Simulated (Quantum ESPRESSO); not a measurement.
# Te2W (Pmn2_1) in Quantum ESPRESSO: reference runs

Reference runs on Te2W: the cell as given and a disturbed copy.

Everything below comes from runs of Quantum ESPRESSO 7.5. Logs are shortened: lines on timing, memory, paths and dates and some standing lists are left out, and cuts for length are marked.

## Step 1: The structure

It takes space group Pmn2_1 (No. 31, orthorhombic). Conventional cell: a = 3.496 Å, b = 6.282 Å, c = 14.070 Å, α = 90.00°, β = 90.00°, γ = 90.00°. W (site symmetry m) has 6 Te at 2.71 to 2.82 Å and 2 W at 2.86 Å as nearest neighbours. W (site symmetry m) is surrounded by 6 Te at 2.71 to 2.82 Å and 2 W at 2.86 Å. Te (site symmetry m) has 3 W at 2.71 to 2.72 Å as nearest neighbours. Te (site symmetry m) is surrounded by 3 W at 2.81 Å. Around Te (site symmetry m) lie 3 W at 2.71 Å. Around Te (site symmetry m) lie 3 W at 2.82 Å.

## Step 2: Single point, PBE

pw.in

```
&CONTROL
  calculation = 'scf'
  prefix = 'pwscf'
  outdir = './tmp'
  pseudo_dir = './pseudo'
  tprnfor = .true.
  tstress = .true.
  disk_io = 'nowf'
/
&SYSTEM
  ibrav = 0
  nat = 12
  ntyp = 2
  ecutwfc = 55
  ecutrho = 440
  nbnd = 67
  occupations = 'smearing'
  smearing = 'fd'
  degauss = 0.00367493
/
&ELECTRONS
  conv_thr = 2.4d-09
  electron_maxstep = 120
  mixing_beta = 0.5
/
ATOMIC_SPECIES
W    183.8400 W_pbe_v1.2.uspp.F.UPF
Te   127.6000 Te_pbe_v1.uspp.F.UPF
CELL_PARAMETERS angstrom
   3.4960000000    0.0000000000    0.0000000000
   0.0000000000    6.2820000000    0.0000000000
   0.0000000000    0.0000000000   14.0700000000
ATOMIC_POSITIONS crystal
W      0.0000000000    0.9005000000    0.5000000000
W      0.5000000000    0.0995000000    0.0000000000
W      0.5000000000    0.5414000000    0.5149000000
W      0.0000000000    0.4586000000    0.0149000000
Te     0.5000000000    0.8002000000    0.3600000000
Te     0.0000000000    0.1998000000    0.8600000000
Te     0.0000000000    0.8517000000    0.1107000000
Te     0.5000000000    0.1483000000    0.6107000000
Te     0.5000000000    0.3559000000    0.1551000000
Te     0.0000000000    0.6441000000    0.6551000000
Te     0.0000000000    0.2941000000    0.4035000000
Te     0.5000000000    0.7059000000    0.9035000000
K_POINTS automatic
8 5 2 0 0 0
```

Potentials or basis: SSSP 1.3 efficiency PBE.

The run is started by

```console
> OMP_NUM_THREADS=1 mpirun -n 2 pw.x -nk 2 -in pw.in > pw.out
```

pw.out:

```text
This program is part of the open-source Quantum ESPRESSO suite
     for quantum simulation of materials; please cite
[... 6 lines left out ...]
     using ibrav=0 with symmetry is DISCOURAGED, use correct ibrav instead

     K-points division:     npool     =       2
     Subspace diagonalization in iterative solution of the eigenvalue problem:
     a serial algorithm will be used

     G-vector sticks info
     --------------------
     sticks:   dense  smooth     PW     G-vecs:    dense   smooth      PW
     Sum        2751    1371    403               324907   114899   17729

     Using Slab Decomposition

     bravais-lattice index     =            0
     lattice parameter (alat)  =       6.6065  a.u.
     unit-cell volume          =    2085.2592 (a.u.)^3
     number of atoms/cell      =           12
     number of atomic types    =            2
     number of electrons       =       104.00
     number of Kohn-Sham states=           67
     kinetic-energy cutoff     =      55.0000  Ry
     charge density cutoff     =     440.0000  Ry
     scf convergence threshold =      2.4E-09
     mixing beta               =       0.5000
     number of iterations used =            8  plain     mixing
     Exchange-correlation= SLA  PW   PBE  PBE
                           (   1   4   3   4   0   0   0)

     celldm(1)=   6.606483  celldm(2)=   0.000000  celldm(3)=   0.000000
     celldm(4)=   0.000000  celldm(5)=   0.000000  celldm(6)=   0.000000

     crystal axes: (cart. coord. in units of alat)
               a(1) = (   1.000000   0.000000   0.000000 )
               a(2) = (   0.000000   1.796911   0.000000 )
               a(3) = (   0.000000   0.000000   4.024600 )

     reciprocal axes: (cart. coord. in units 2 pi/alat)
               b(1) = (  1.000000  0.000000  0.000000 )
               b(2) = (  0.000000  0.556511  0.000000 )
               b(3) = (  0.000000  0.000000  0.248472 )

     PseudoPot. # 1 for W  read from file:
     W_pbe_v1.2.uspp.F.UPF
     Pseudo is Ultrasoft + core correction, Zval = 14.0
     Generated by new atomic code, or converted to UPF format
     Using radial grid of  923 points,  8 beta functions with:
                l(1) =   0
                l(2) =   0
                l(3) =   0
                l(4) =   1
                l(5) =   1
                l(6) =   2
                l(7) =   2
                l(8) =   3
     Q(r) pseudized with  6 coefficients,  rinner =    1.350   1.350   1.350
                                                       1.350   1.350   1.350
                                                       1.350

     PseudoPot. # 2 for Te read from file:
     Te_pbe_v1.uspp.F.UPF
     Pseudo is Ultrasoft + core correction, Zval =  6.0
     Generated by new atomic code, or converted to UPF format
     Using radial grid of  891 points,  5 beta functions with:
                l(1) =   0
                l(2) =   0
                l(3) =   1
                l(4) =   1
                l(5) =   2
     Q(r) pseudized with  6 coefficients,  rinner =    1.800   1.800   1.800
                                                       1.800   1.800

     atomic species   valence    mass     pseudopotential
     W                14.00   183.84000     W ( 1.00)
     Te                6.00   127.60000     Te( 1.00)

      4 Sym. Ops. (no inversion) found ( 2 have fractional translation)

   Cartesian axes

     site n.     atom                  positions (alat units)
         1        W      tau(   1) = (   0.0000000   1.6181181   2.0122998  )
         2        W      tau(   2) = (   0.5000000   0.1787926   0.0000000  )
         3        W      tau(   3) = (   0.5000000   0.9728475   2.0722663  )
         4        W      tau(   4) = (   0.0000000   0.8240633   0.0599665  )
         5        Te     tau(   5) = (   0.5000000   1.4378880   1.4488558  )
         6        Te     tau(   6) = (   0.0000000   0.3590228   3.4611556  )
         7        Te     tau(   7) = (   0.0000000   1.5304289   0.4455232  )
         8        Te     tau(   8) = (   0.5000000   0.2664819   2.4578229  )
         9        Te     tau(   9) = (   0.5000000   0.6395205   0.6242154  )
        10        Te     tau(  10) = (   0.0000000   1.1573902   2.6365152  )
        11        Te     tau(  11) = (   0.0000000   0.5284715   1.6239259  )
        12        Te     tau(  12) = (   0.5000000   1.2684393   3.6362257  )

     number of k points=    30  Fermi-Dirac smearing, width (Ry)=  0.0037
                       cart. coord. in units 2pi/alat
        k(    1) = (   0.0000000   0.0000000   0.0000000), wk =   0.0250000
        k(    2) = (   0.0000000   0.0000000  -0.1242360), wk =   0.0250000
        k(    3) = (   0.0000000   0.1113021   0.0000000), wk =   0.0500000
        k(    4) = (   0.0000000   0.1113021  -0.1242360), wk =   0.0500000
        k(    5) = (   0.0000000   0.2226043   0.0000000), wk =   0.0500000
        k(    6) = (   0.0000000   0.2226043  -0.1242360), wk =   0.0500000
[... 22 lines left out ...]
        k(   29) = (  -0.5000000   0.2226043   0.0000000), wk =   0.0500000
        k(   30) = (  -0.5000000   0.2226043  -0.1242360), wk =   0.0500000

     Dense  grid:   324907 G-vectors     FFT dimensions: (  48,  80, 180)

     Smooth grid:   114899 G-vectors     FFT dimensions: (  32,  60, 128)

     Initial potential from superposition of free atoms

     starting charge     103.5969, renormalised to     104.0000

     negative rho (up, down):  2.567E-01 0.000E+00
     Starting wfcs are   84 randomized atomic wfcs

     Self-consistent Calculation

     iteration #  1     ecut=    55.00 Ry     beta= 0.50
     Davidson diagonalization with overlap
     ethr =  1.00E-02,  avg # of iterations =  2.0

     Threshold (ethr) on eigenvalues was too large:
     Diagonalizing with lowered threshold

     Davidson diagonalization with overlap
     ethr =  8.56E-04,  avg # of iterations =  1.0

     negative rho (up, down):  2.678E-01 0.000E+00

     total energy              =    -848.18148459 Ry
     estimated scf accuracy    <       0.92650553 Ry

     iteration #  2     ecut=    55.00 Ry     beta= 0.50
     Davidson diagonalization with overlap
     ethr =  8.91E-04,  avg # of iterations =  3.2

     negative rho (up, down):  2.675E-01 0.000E+00

     total energy              =    -848.05915619 Ry
     estimated scf accuracy    <       4.59167447 Ry

     iteration #  3     ecut=    55.00 Ry     beta= 0.50
     Davidson diagonalization with overlap
     ethr =  8.91E-04,  avg # of iterations =  2.3

     negative rho (up, down):  2.749E-01 0.000E+00

     total energy              =    -848.59739743 Ry
     estimated scf accuracy    <       0.02353911 Ry

     iteration #  4     ecut=    55.00 Ry     beta= 0.50
     Davidson diagonalization with overlap
     ethr =  2.26E-05,  avg # of iterations =  6.3
[... 64 lines left out ...]
     negative rho (up, down):  2.765E-01 0.000E+00

     total energy              =    -848.60683890 Ry
     estimated scf accuracy    <       0.00000009 Ry

     iteration # 12     ecut=    55.00 Ry     beta= 0.50
     Davidson diagonalization with overlap
     ethr =  8.39E-11,  avg # of iterations =  4.2

     negative rho (up, down):  2.765E-01 0.000E+00

     total energy              =    -848.60683892 Ry
     estimated scf accuracy    <       0.00000013 Ry

     iteration # 13     ecut=    55.00 Ry     beta= 0.50
     Davidson diagonalization with overlap
     ethr =  8.39E-11,  avg # of iterations =  2.1

     negative rho (up, down):  2.765E-01 0.000E+00

     End of self-consistent calculation

          k = 0.0000 0.0000 0.0000 ( 14301 PWs)   bands (ev):

   -63.9697 -63.9697 -63.9358 -63.9358 -28.3233 -28.3233 -28.2900 -28.2900
   -28.2359 -28.2359 -28.1109 -28.1109 -28.1094 -28.1094 -27.9195 -27.9195
    -3.2173  -2.9762  -2.1298  -1.7124  -1.1455  -0.9678  -0.9427  -0.7532
     3.8672   3.9416   4.1452   4.9525   5.1175   5.4169   5.8176   5.9029
     6.6100   7.5102   7.5610   7.5861   7.6688   7.6887   7.8043   8.1774
     8.4470   8.4540   8.7835   9.0147   9.2486   9.4676   9.6300   9.7770
     9.9232  10.1506  10.1535  10.2499  11.1163  11.2513  11.3538  11.4214
    11.4928  12.2315  12.2935  12.6138  12.7180  12.8741  13.3625  13.4394
    13.5882  13.8413  13.8910

          k = 0.0000 0.0000-0.1242 ( 14326 PWs)   bands (ev):

   -63.9697 -63.9697 -63.9358 -63.9358 -28.3233 -28.3233 -28.2900 -28.2900
   -28.2359 -28.2359 -28.1110 -28.1110 -28.1094 -28.1094 -27.9195 -27.9195
    -3.1156  -3.1156  -1.9014  -1.9014  -1.1105  -1.1105  -0.7972  -0.7972
     4.0124   4.0124   4.3365   4.3365   5.2090   5.2090   5.9818   5.9818
     7.1724   7.1724   7.5467   7.5467   7.6787   7.6787   7.9262   7.9262
     8.4781   8.4781   8.8206   8.8206   9.4801   9.4801   9.5548   9.5548
    10.1488  10.1488  10.1913  10.1913  11.1508  11.1508  11.4232  11.4232
    11.8586  11.8586  12.3912  12.3912  12.6579  12.6579  13.6770  13.6782
    13.7740  13.8167  13.8279

          k = 0.0000 0.1113 0.0000 ( 14344 PWs)   bands (ev):

   -63.9697 -63.9697 -63.9358 -63.9358 -28.3214 -28.3214 -28.2898 -28.2898
   -28.2360 -28.2360 -28.1112 -28.1112 -28.1096 -28.1096 -27.9213 -27.9213
    -3.0799  -2.8382  -2.0596  -1.7077  -1.4354  -1.2654  -0.9870  -0.7801
     3.7321   4.1707   4.7901   5.0065   5.3772   5.4901   5.7230   6.0685
     6.6912   7.1355   7.5588   7.6173   7.7877   7.7998   7.8267   7.8409
     8.2887   8.3582   8.8231   8.9843   9.2591   9.4113   9.5278   9.6345
     9.8527   9.9181   9.9909  10.1504  10.8327  11.0292  11.1897  11.2787
    11.4972  12.1349  12.2425  12.8435  12.8763  12.9533  13.4434  13.5516
    13.6368  13.7505  14.0648
[... 303 lines left out ...]
   -63.9513 -63.9513 -63.9500 -63.9500 -28.3841 -28.3841 -28.3787 -28.3787
   -28.1886 -28.1886 -28.1856 -28.1856 -27.9882 -27.9882 -27.9876 -27.9876
    -1.0201  -1.0201  -0.9345  -0.9345  -0.5476  -0.5476  -0.5077  -0.5077
     3.9245   3.9245   3.9795   3.9795   5.1734   5.1734   5.2615   5.2615
     6.4008   6.4008   6.5931   6.5931   7.4306   7.4306   7.4833   7.4833
     7.8386   7.8386   7.8616   7.8616   8.2392   8.2392   8.4025   8.4025
     9.0535   9.0535   9.1223   9.1223  11.5911  11.5911  11.6774  11.6774
    12.1631  12.1631  12.2588  12.2588  12.5426  12.5426  12.6798  12.6798
    13.6546  13.6547  13.8584

          k =-0.5000 0.2226-0.1242 ( 14396 PWs)   bands (ev):

   -63.9513 -63.9513 -63.9500 -63.9500 -28.3841 -28.3841 -28.3787 -28.3787
   -28.1886 -28.1886 -28.1856 -28.1856 -27.9882 -27.9882 -27.9876 -27.9876
    -1.0180  -1.0180  -0.9379  -0.9379  -0.5356  -0.5356  -0.5185  -0.5185
     3.9297   3.9297   3.9723   3.9723   5.1994   5.1994   5.2390   5.2390
     6.3960   6.3960   6.6185   6.6185   7.3026   7.3026   7.5800   7.5800
     7.7263   7.7263   7.9566   7.9566   8.3182   8.3182   8.3710   8.3710
     9.0501   9.0501   9.1270   9.1270  11.5642  11.5642  11.6802  11.6802
    12.0319  12.0319  12.2053  12.2053  12.4733  12.4733  12.8184  12.8184
    13.6786  13.6787  14.0867

     the Fermi energy is    10.2734 ev

!    total energy              =    -848.60683894 Ry
     estimated scf accuracy    <          1.2E-09 Ry
     smearing contrib. (-TS)   =      -0.00138687 Ry
     internal energy E=F+TS    =    -848.60545207 Ry

     The total energy is F=E-TS. E is the sum of the following terms:
     one-electron contribution =    -397.97725070 Ry
     hartree contribution      =     237.09348335 Ry
     xc contribution           =    -280.85863269 Ry
     ewald contribution        =    -406.86305202 Ry

     convergence has been achieved in  13 iterations

     negative rho (up, down):  2.765E-01 0.000E+00

     Forces acting on atoms (cartesian axes, Ry/au):

     atom    1 type  1   force =    -0.00000000   -0.00368715   -0.00067297
     atom    2 type  1   force =     0.00000000    0.00368715   -0.00067297
     atom    3 type  1   force =     0.00000000    0.00525099    0.00013358
     atom    4 type  1   force =    -0.00000000   -0.00525099    0.00013358
     atom    5 type  2   force =     0.00000000    0.00204026   -0.01708700
     atom    6 type  2   force =     0.00000000   -0.00204026   -0.01708700
     atom    7 type  2   force =     0.00000000    0.00032414    0.00651785
     atom    8 type  2   force =     0.00000000   -0.00032414    0.00651785
     atom    9 type  2   force =     0.00000000    0.00288524    0.01581154
     atom   10 type  2   force =    -0.00000000   -0.00288524    0.01581154
     atom   11 type  2   force =     0.00000000   -0.00032230   -0.00470299
     atom   12 type  2   force =     0.00000000    0.00032230   -0.00470299

     Total force =     0.036357     Total SCF correction =     0.000084

     Computing stress (Cartesian axis) and pressure

     negative rho (up, down):  2.765E-01 0.000E+00
          total   stress  (Ry/bohr**3)                   (kbar)     P=       33.88
   0.00020766   0.00000000   0.00000000           30.55        0.00        0.00
   0.00000000   0.00021327   0.00000000            0.00       31.37        0.00
   0.00000000   0.00000000   0.00027010            0.00        0.00       39.73

=------------------------------------------------------------------------------=
   JOB DONE.
=------------------------------------------------------------------------------=
```

Wall time 6.3 min (2 MPI ranks of Intel Xeon 6975P-C (Granite Rapids), shared host); peak memory 2.8 GiB.

What came out:

```yaml
Free_energy: -11545.8842 eV
Pressure: 3.4 GPa
Largest_force: 0.442 eV/Å
Band_gap_on_the_k_mesh: none (metal or under the smearing width)
```

Forces in eV/Å, atoms in the order of the input:
```
W    0.000 -0.095 -0.017
W    0.000  0.095 -0.017
W    0.000  0.135  0.003
W    0.000 -0.135  0.003
Te   0.000  0.052 -0.439
Te   0.000 -0.052 -0.439
Te   0.000  0.008  0.168
Te   0.000 -0.008  0.168
Te   0.000  0.074  0.407
Te   0.000 -0.074  0.407
Te   0.000 -0.008 -0.121
Te   0.000  0.008 -0.121
```

Caveat: this functional lacks dispersion, which binds the layers, so the pressure and a relaxed spacing across them are unreliable. Spin-orbit coupling is left out, which matters for the levels of Te, W.

(Continued in part 2 of 2.)
